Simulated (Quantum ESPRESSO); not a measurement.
Runs of Quantum ESPRESSO 7.5 on Nb2InSe4. The cell holds a slab with vacuum, 7 atoms: a = 3.460 Å, b = 3.460 Å, c = 27.640 Å, α = 90.00°, β = 90.00°, γ = 120.00°. 

```tsv
smearing	gap on the mesh (eV)	largest force (eV/Å)	work function (eV)
cold 0.2 eV	none	0.22	5.55
cold 0.025 eV	none	0.30	5.59
cold 0.01 eV	none	0.30	5.59
cold 0.05 eV	none	(b)	(a)
cold 0.1 eV	none	0.34	5.62
```

Alike in all rows: task work function; level PBE; potentials or basis PseudoDojo 0.4.1 SR PBE standard; no spin polarisation; cell as given; k mesh 4 × 4 × 1; cutoff (eV) 1170; the mesh is coarse, so values aren't converged.

Task: Fill in the values left out.

Result: (a) 5.60; (b) 0.32.

Caveats: all runs use coarse meshes.

A k mesh can miss the band edges, and the runs leave out spin-orbit coupling on In, Nb, Se.

A gap of «none» marks a metal or a gap under the smearing width.

Time and hardware: 5 timed runs behind this took 1.8 to 2.1 min of wall time each (median 1.9 min), on 2 MPI ranks of Arm Neoverse V2. The hosts were shared with other jobs, which can slow a run.
